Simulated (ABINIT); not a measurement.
# TiSeS (P3m1) in ABINIT: settings compared

Aim: see how the results for TiSeS move with the level of theory and the settings. Levels: PBEsol, LDA. Tasks: band structure.

Program: ABINIT 10.8.3 (patched build). These are calculated values, not measurements. Logs are shortened: lines on timing, memory, paths and dates and some standing lists are left out, and cuts for length are marked. The log counts tension as positive stress, the text compression.

### Step 1. The crystal as given

It takes space group P3m1 (No. 156, trigonal). Conventional cell: a = 3.488 Å, b = 3.488 Å, c = 6.182 Å, α = 90.00°, β = 90.00°, γ = 120.00°. Se (site symmetry 3m) is surrounded by 3 Ti at 2.57 Å. Ti (site symmetry 3m) has 3 S at 2.41 Å and 3 Se at 2.57 Å as nearest neighbours. S (site symmetry 3m) is surrounded by 3 Ti at 2.41 Å.

The cell comes from a database or a generator and needn't be the stable form of this composition.

### Step 2. Band structure, PBEsol

The input, run.abi:

```
ndtset 2

pp_dirpath "./"
pseudos "Se.upf, Ti.upf, S.upf"

acell 3.4882679803 3.4882679802 6.18189375 Angstrom
rprim
     1.0000000000     0.0000000000     0.0000000000
    -0.5000000000     0.8660254038     0.0000000000
     0.0000000000     0.0000000000     1.0000000000
ntypat 3
znucl 34 22 16
natom 3
typat 1 2 3
xred
     0.6666666667     0.3333333333     0.2432106800
     0.3333333333     0.6666666667     0.9859768000
     0.0000000000     0.0000000000     0.7708135100

ecut 1170.089609 eV

ixc -116133

occopt 3
tsmear 0.00183747

nstep 100

iomode 3
prtwf 0
prteig 0
prtebands 0
enunit 1
prtden1 1

kptopt1 1
ngkpt1 9 9 5
nshiftk1 1
shiftk1 0.0 0.0 0.0
nband1 21
tolvrs1 1.0e-10

iscf2 -2
getden2 1
nband2 27
nbdbuf2 4
tolwfr2 1.0e-11
kptopt2 -7
ndivsm2 5
prteig2 1
kptbounds2
     0.0000000000     0.0000000000     0.0000000000
     0.5000000000     0.0000000000     0.0000000000
     0.3333333333     0.3333333333     0.0000000000
     0.0000000000     0.0000000000     0.0000000000
     0.0000000000     0.0000000000     0.5000000000
     0.5000000000     0.0000000000     0.5000000000
     0.3333333333     0.3333333333     0.5000000000
     0.0000000000     0.0000000000     0.5000000000
```

Potentials or basis: PseudoDojo NC SR PBEsol v0.4.1 standard.

Run with:

```bash
$ abinit run.abi > log 2>&1
```

run.abo:

```text
.Version 10.8.3 of ABINIT
 DATASET    1 : space group P3 m 1 (#156); Bravais hP (primitive hexag.)
================================================================================
 Values of the parameters that define the memory need for DATASET  1.
     intxc =       0    ionmov =       0      iscf =       7    lmnmax =       6
     lnmax =       6     mgfft =      72  mpssoang =       3    mqgrid =    3449
     natom =       3  nloc_mem =       1    nspden =       1   nspinor =       1
    nsppol =       1      nsym =       6    n1xccc =    2501    ntypat =       3
    occopt =       3   xclevel =       2
       mpw =        5946          nfft =      115200          nkpt =          50
================================================================================
================================================================================

 DATASET    2 : space group P3 m 1 (#156); Bravais hP (primitive hexag.)
================================================================================
 Values of the parameters that define the memory need for DATASET  2.
     intxc =       0    ionmov =       0      iscf =      -2    lmnmax =       6
     lnmax =       6     mgfft =      72  mpssoang =       3    mqgrid =    3449
     natom =       3  nloc_mem =       1    nspden =       1   nspinor =       1
    nsppol =       1      nsym =       6    n1xccc =    2501    ntypat =       3
    occopt =       3   xclevel =       2
       mpw =        5950          nfft =      115200          nkpt =          62
================================================================================
================================================================================

--------------------------------------------------------------------------------
------------- Echo of variables that govern the present computation ------------
--------------------------------------------------------------------------------
 -outvars: echo values of preprocessed input variables --------
            acell      6.5918711365E+00  6.5918711364E+00  1.1682086127E+01 Bohr
              amu      7.89600000E+01  4.78800000E+01  3.20660000E+01
             ecut      4.30000000E+01 Hartree
           enunit           1
           getden1          0
           getden2          1
             iscf1          7
             iscf2         -2
                       outvar_i_n : Printing only first  50 k-points.
              ixc     -116133
           jdtset        1    2
                       outvar_i_n : Printing only first  50 k-points.
           kptopt1          1
           kptopt2         -7
         kptrlatt        9    0    0      0    9    0      0    0    5
          kptrlen1     5.84104306E+01
[... 899 lines left out ...]
    3        2.00000          3.90678599
================================================================================

 ----iterations are completed or convergence reached----

 Mean square residual over all n,k,spin=   56.542E-13; max=  99.979E-13
 reduced coordinates (array xred) for    3 atoms
       0.666666666700      0.333333333300      0.243210680000
       0.333333333367      0.666666666633      0.985976800000
       0.000000000033     -0.000000000033      0.770813510000

 cartesian coordinates (angstrom) at end:
    1      1.74413399034108     1.00697622860441     1.50350258262525
    2      0.00000000020775     2.01395245730951     6.09520381756500
    3      0.00000000017441    -0.00000000010070     4.76508721988456
 length scales=  6.591871136540  6.591871136352 11.682086126961 bohr
              =  3.488267980300  3.488267980200  6.181893750000 angstroms
 Eigenvalues (   eV  ) for nkpt=  62  k points:
 kpt#   1, nband= 27, wtk=  1.00000, kpt=  0.0000  0.0000  0.0000 (reduced coord)
 -52.60759  -42.44693  -42.44693  -42.40837  -42.40837  -42.38986  -28.94617  -28.92386
 -28.92386   -8.97127   -7.60320   -0.31596    2.05162    2.05162    4.35831    5.14174
   5.14174    5.22177    5.22177    5.70978    8.33310    8.33310   10.40859   10.78994
  14.18122   14.18122   15.11316
 kpt#   2, nband= 27, wtk=  1.00000, kpt=  0.0500  0.0000  0.0000 (reduced coord)
 -52.60737  -42.44693  -42.44688  -42.40838  -42.40837  -42.38984  -28.94564  -28.92648
 -28.92445   -8.94318   -7.59453   -0.28106    1.98238    2.06024    4.38664    4.72993
   4.85371    5.38190    5.49823    5.79523    8.20847    8.31017   10.56008   10.99425
  14.09881   14.28861   15.14517
 kpt#   3, nband= 27, wtk=  1.00000, kpt=  0.1000  0.0000  0.0000 (reduced coord)
 -52.60673  -42.44691  -42.44674  -42.40841  -42.40839  -42.38977  -28.94410  -28.93407
 -28.92617   -8.86019   -7.56928   -0.17762    1.80100    2.08406    4.09983    4.44789
   4.53841    5.39601    5.77566    5.94507    7.96992    8.25571   10.93255   11.48583
  13.91071   14.59778   15.51817
 kpt#   4, nband= 27, wtk=  1.00000, kpt=  0.1500  0.0000  0.0000 (reduced coord)
 -52.60573  -42.44689  -42.44651  -42.40846  -42.40842  -42.38965  -28.94619  -28.94138
[... 279 lines left out ...]
 -52.60679  -42.44691  -42.44675  -42.40841  -42.40839  -42.38977  -28.94428  -28.93327
 -28.92607   -8.68291   -7.85687    0.80854    1.57658    2.09515    2.98890    4.14512
   4.44858    5.46794    5.69262    6.39755    8.02340    8.35228   11.41423   12.87573
  13.56392   13.86733   14.59798
 kpt#  61, nband= 27, wtk=  1.00000, kpt=  0.0278  0.0278  0.5000 (reduced coord)
 -52.60738  -42.44693  -42.44689  -42.40838  -42.40837  -42.38984  -28.94571  -28.92629
 -28.92441   -8.75811   -7.88928    0.73189    1.88411    2.07747    2.71686    4.69204
   4.79500    5.37995    5.44017    6.20680    8.34606    8.45937   10.99947   12.53428
  13.66771   14.07267   14.26267
 kpt#  62, nband= 27, wtk=  1.00000, kpt=  0.0000  0.0000  0.5000 (reduced coord)
 -52.60759  -42.44693  -42.44693  -42.40837  -42.40837  -42.38986  -28.94621  -28.92386
 -28.92386   -8.78358   -7.90032    0.70554    2.07008    2.07008    2.54088    5.05215
   5.05215    5.21398    5.21398    6.11032    8.49462    8.49462   10.82712   12.40548
  13.68751   14.15729   14.15729

== END DATASET(S) ==============================================================
================================================================================

 -outvars: echo values of variables after computation  --------
            acell      6.5918711365E+00  6.5918711364E+00  1.1682086127E+01 Bohr
           etotal1    -1.9156395871E+02
            fcart1     6.7228942607E-29 -1.1644394434E-28  5.8153189024E-04
                      -1.1913989829E-29  2.0635635705E-29 -2.9443651916E-03
                      -5.5314952778E-29  9.5808308631E-29  2.3628333013E-03
            rprim      1.0000000000E+00  0.0000000000E+00  0.0000000000E+00
                      -5.0000000000E-01  8.6602540380E-01  0.0000000000E+00
                       0.0000000000E+00  0.0000000000E+00  1.0000000000E+00
           strten1     1.2106868543E-04  1.2106868564E-04  4.0084274442E-05
                       0.0000000000E+00  0.0000000000E+00 -1.5536071362E-13
           xangst      1.7441339903E+00  1.0069762286E+00  1.5035025826E+00
                       2.0774673980E-10  2.0139524573E+00  6.0952038176E+00
                       1.7441341344E-10 -1.0069763120E-10  4.7650872199E+00
             xred      6.6666666670E-01  3.3333333330E-01  2.4321068000E-01
                       3.3333333337E-01  6.6666666663E-01  9.8597680000E-01
                       3.3333336091E-11 -3.3333336091E-11  7.7081351000E-01
 Calculation completed.
```

It took 8.4 min on 1 thread of Arm Neoverse V2, shared host; peak memory 0.22 GiB.

Results:

```yaml
Free_energy: -5212.7209 eV
Pressure: -2.8 GPa
Largest_force: 0.151 eV/Å
Band_gap_on_the_k_mesh: none (metal or under the smearing width)
Valence_electrons_inside_the_program's_atomic_spheres: Se 13.24; Ti 9.43; S 3.91
```

Forces on the atoms (eV/Å):
```
Se   0.000  0.000  0.030
Ti   0.000  0.000 -0.151
S    0.000  0.000  0.122
```

Levels at the corners of the path, in eV from the Fermi level:
```csv
point,band 15,band 16,band 17,band 18,band 19,band 20
Γ,-0.47,0.31,0.31,0.39,0.39,0.88
M,-2.71,-2.37,-1.32,0.13,1.35,1.70
K,-2.66,-2.55,-2.41,1.01,1.45,1.68
Γ,-0.47,0.31,0.31,0.39,0.39,0.88
A,-2.29,0.23,0.23,0.39,0.39,1.28
L,-2.78,-1.53,-1.16,-0.06,1.35,1.67
H,-2.94,-2.23,-2.20,1.00,1.29,1.38
A,-2.29,0.23,0.23,0.39,0.39,1.28
```

Caveat: this functional lacks dispersion, which binds the layers, so the pressure and a relaxed spacing across them are unreliable.

### Step 3. Band structure, LDA

Edit run.abi of step 2 so:

```diff
@@ -3,3 +3,3 @@
 pp_dirpath "./"
-pseudos "Se.upf, Ti.upf, S.upf"
+pseudos "Se.LDA_PW-JTH.xml, Ti.LDA_PW-JTH.xml, S.LDA_PW-JTH.xml"
 
@@ -19,5 +19,6 @@
 
-ecut 1170.089609 eV
+ecut 544.227725 eV
+pawecutdg 40.0
 
-ixc -116133
+ixc 7
 
@@ -39,4 +40,4 @@
 shiftk1 0.0 0.0 0.0
-nband1 21
-tolvrs1 1.0e-10
+nband1 16
+tolvrs1 1.0e-9
 
@@ -44,3 +45,3 @@
 getden2 1
-nband2 27
+nband2 22
 nbdbuf2 4
```

Potentials or basis: JTH PAW LDA v2.0.

Run with:

```bash
$ abinit run.abi > log 2>&1
```

Wall time 96 s (1 thread of Arm Neoverse V2, shared host); peak memory 0.14 GiB.

The run converged. Its results:

* Free energy: -2147.0812 eV
* Pressure: -5.1 GPa
* Largest force: 0.299 eV/Å
* Band gap on the k mesh: none (metal or under the smearing width)
* Valence electrons inside the program's atomic spheres: Se 3.96; Ti 10.15; S 3.58

Forces in eV/Å, atoms in the order of the input:
```
Se   0.000  0.000 -0.136
Ti   0.000  0.000 -0.162
S    0.000  0.000  0.299
```

Stress tensor (GPa, compression positive):
```
-5.80  0.00  0.00
 0.00 -5.80  0.00
 0.00  0.00 -3.57
```

Levels at the corners of the path, in eV from the Fermi level:
```tsv
point	band 8	band 9	band 10	band 11	band 12	band 13	band 14	band 15	band 16	band 17
Γ	-2.73	-2.73	-0.43	0.35	0.35	0.39	0.39	0.87	3.51	3.51
M	-3.87	-2.88	-2.67	-2.34	-1.27	0.13	1.33	1.68	3.44	3.64
K	-4.19	-3.90	-2.61	-2.48	-2.38	0.99	1.45	1.66	2.70	2.93
Γ	-2.73	-2.73	-0.43	0.35	0.35	0.39	0.39	0.87	3.51	3.51
A	-2.72	-2.72	-2.28	0.26	0.26	0.38	0.38	1.27	3.67	3.67
L	-4.32	-2.76	-2.74	-1.48	-1.11	-0.06	1.33	1.65	3.35	3.88
H	-4.16	-3.94	-2.89	-2.19	-2.18	0.99	1.27	1.37	3.13	3.59
A	-2.72	-2.72	-2.28	0.26	0.26	0.38	0.38	1.27	3.67	3.67
```
